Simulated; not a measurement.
Relaxing YOs2

Computed with DFT PBE, scalar-relativistic, plane waves, PAW. Cutoff 420 eV, Γ-centred k mesh, Gaussian smearing, no spin polarisation in the final step.

This is the end of a relaxation of cell and atoms.

```
Y Os
1.0
     5.30852    0.00000    0.00000
    -2.65426    4.59731    0.00000
     0.00000    0.00000    8.90362
Y Os
4 8
Cartesian
  0.0000 3.0649 3.8673
  2.6543 1.5324 5.0363
  2.6543 1.5324 8.3191
  0.0000 3.0649 0.5845
  0.0000 1.5754 6.6777
  -1.2899 3.8096 6.6777
  1.3643 0.7877 2.2259
  2.6543 3.0219 2.2259
  1.2899 3.8096 6.6777
  0.0000 0.0000 0.0000
  3.9442 0.7877 2.2259
  0.0000 0.0000 4.4518
```

Energies over the elements count from the elements' standard structures at the same level, with no empirical corrections.

Task: What space group does it have?

Result: P6_3/mmc (No. 194). Conventional cell: a = 5.309 Å, c = 8.904 Å. Around Y lie 12 Os at 3.12–3.18 Å and 4 Y at 3.28 Å; Os on Wyckoff site h (6 atoms of the primitive cell) is coordinated by 6 Os at 2.58–2.73 Å and 6 Y at 3.12–3.18 Å; around Os on Wyckoff site a (2 atoms of the primitive cell) lie 6 Os at 2.73 Å and 6 Y at 3.12 Å.

Task: What is its formation energy per atom?

Result: -0.30 eV/atom.

Task: Is it a metal?

Result: Yes, bands cross the Fermi level on the 12×12×4 mesh.

The final run used a 12×12×4 mesh on its 12-atom cell and 0.10 eV smearing. For metals, differences of a few meV/atom aren't resolved. Spin–orbit coupling is left out.

Cost: 2 runs of about 4.8 core-minutes in all, on Intel Xeon 6975P-C (Granite Rapids) (shared hosts).